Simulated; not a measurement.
Co: checking an input

System: Co, the coordinates of a database entry, unrelaxed (space group I4/mmm); the cell holds 1 atom. The cell is far larger than its atoms need, so the entry probably lacks atoms. Source: COD entry 4105684; the sample's temperature and pressure aren't taken into account, and it need not be the stable phase.

Method: DFT, PBE, PAW, plane waves, scalar-relativistic.

```yaml
crystal:
  lattice:
    - [-1.99549069, 1.99549069, 8.85685]
    - [1.99549069, -1.99549069, 8.85685]
    - [1.99549069, 1.99549069, -8.85685]
  atoms:
    - { symbol: Co, position: [0.0, 0.0, 0.0], spin: 3.0 }
magnetization:
  spin_polarized: true
hamiltonian:
  xc: pbe
  pseudopotentials: { kind: paw }
basis:
  ecutwfc: 420
kpoints:
  mp_grid: { grid: [7, 7, 9] }
scf:
  occupations: { method: fermi_dirac, width: 0.05 }
  lower_state_search: "off"
  algorithm: density_mixing
  max_iter: 80
  mixing: { algorithm: anderson, ndim: 8, beta: 1.2 }
output:
  forces: true
  stress: true
```

With one magnetic atom in the cell its copies can only be parallel; orders in a larger cell may lie lower. Only one magnetic start was run, with no search, so the state need not be the lowest.

The run was started with:
```sh
dft run input.yaml --threads 2 --pin off --max-ram 5120MiB --backend cpu --events-out ev --progress --plain --runs-dir out
```

Machine: 2 threads of Arm Neoverse V1, with other jobs on the host.

**Question.** Does the program run this input?

**Answer.** No, it refuses it: invalid value for `scf.mixing.beta`: must be finite and in (0, 1]; got 1.2

**Question.** What has to change?

**Answer.** The setting at fault is “Anderson, β 1.2, history 8”: with the default settings (MSR1 mixing, preconditioner none) the same cell converges in 33 iterations, spin-polarised, site moments Co1 2.61 μB, total 2.67 μB per cell, no gap on the k-mesh. Converges, but to another state than the default run: β lowered to 0.3 (78 iterations, a free energy 157 meV/atom higher, pressure -1.3 GPa against -1.1, moments Co1 2.55 μB against Co1 2.61).
